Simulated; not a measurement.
Crystal: AgI.

```
I Ag
1.0
     0.00000    3.08450    3.08450
     3.08450    0.00000    3.08450
     3.08450    3.08450    0.00000
I Ag
1 1
Direct
  0.50000 0.50000 0.50000
  0.00000 0.00000 0.00000
```

Measurements of this composition are mostly on another form, of space group No. 229.

```yaml
Program: an electronic-structure code
Task: single point
Functional: PBE
Potentials_or_basis: built-in PAW
Cutoff: "420 eV (not typed: the program's choice for these potentials)"
k_mesh: 8 × 8 × 8
Occupations: fermi-dirac, width 0.05 eV
Spin: no spin polarisation
```

On this cell: pressure -0.2 GPa; largest force zero by symmetry; band gap on the k mesh 0.74 eV, indirect (least direct gap 2.26 eV).

The same run follows on a disturbed copy (atoms moved at random, drawn with an rms of 0.05 Å):

```
I Ag
1.0
     0.00000    3.08450    3.08450
     3.08450    0.00000    3.08450
     3.08450    3.08450    0.00000
I Ag
1 1
Direct
  0.49025 0.50137 0.50431
  0.01585 0.99614 0.99429
```

Task: What does the disturbed cell give?

Result: The energy moves by +1.0 meV/atom; pressure -0.1 GPa; largest force 0.044 eV/Å; band gap on the k mesh 0.74 eV, indirect (least direct gap 2.24 eV).

Forces on the atoms (eV/Å):
```
I   -0.022  0.022  0.030
Ag   0.022 -0.022 -0.030
```

Caveats: spin-orbit coupling is left out, which moves the levels of the heavy elements.

A k mesh can miss the band edges.

Run times: of two timed runs behind this (PBE single point; inputs of 2 atoms), the shorter took 2.3 s of wall time and the longer 18 s, on one thread of Intel Xeon at 2.3 GHz. Launch command: `dft run input.yaml --threads 1 --pin off --max-ram 3584MiB --backend cpu --events-out ev --progress --plain --runs-dir out`. The hosts were shared, and the program was a development build.
